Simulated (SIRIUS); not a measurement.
**ZnCdSe2 under changes of volume**

One of the cells (25.676 Å³/atom); the others are scaled copies at fixed shape and fractional positions:

```
CELL_PARAMETERS angstrom
4.15045 0.00000 0.00000
0.00000 4.15045 0.00000
0.00000 0.00000 5.96197
ATOMIC_POSITIONS crystal
Cd 0.00000 0.00000 0.00000
Se 0.50000 0.00000 0.27392
Se 0.00000 0.50000 0.72608
Zn 0.50000 0.50000 0.50000
```

The cell comes from a database or a generator and needn't be the stable form of this composition.

- Program: SIRIUS 7.12.0
- Functional: PBEsol
- Potentials or basis: all-electron FP-LAPW
- Cutoff: 189 eV
- Basis: apw+lo standard
- k mesh: 7 × 7 × 5
- Occupations: fermi-dirac, width 0.05 eV
- Spin: no spin polarisation

```csv
volume (Å³/atom),energy over the lowest point (meV/atom),gap on the mesh (eV)
24.135,6.82,0.83
24.649,?,?
25.162,0.00,0.71
25.676,2.24,0.66
26.189,8.31,0.60
26.703,16.93,0.55
27.216,28.29,0.50
```

**Question.** What does the run at 24.649 Å³/atom give?

**Answer.** Energy over the lowest point 1.31 meV/atom; gap on the mesh 0.77 eV.

Worked out: A Birch-Murnaghan fit of order 3 (a polynomial in V^(-2/3)) to the other rows has its minimum at 25.07 Å³/atom with B0 = V·E''(V) = 59 GPa and B' = 5.1 at fixed shape and positions, which overstates the stiffness. It gives 1.23 meV/atom at 24.649 Å³/atom, against the run's 1.31. A straight line through the other rows of the gap, of slope -2.75 eV per unit of ln V (its deformation potential), gives 0.77 eV, against the run's 0.77.

Energies are extrapolated to zero smearing.

Spin-orbit coupling on Cd, Se is left out.

Cost: 7 timed runs behind this (PBEsol equation of state; inputs of 4 atoms) took 2.9 to 3.4 min of wall time each (median 3.1 min), on 2 threads of Arm Neoverse V2. The hosts were shared, so the times are rough.
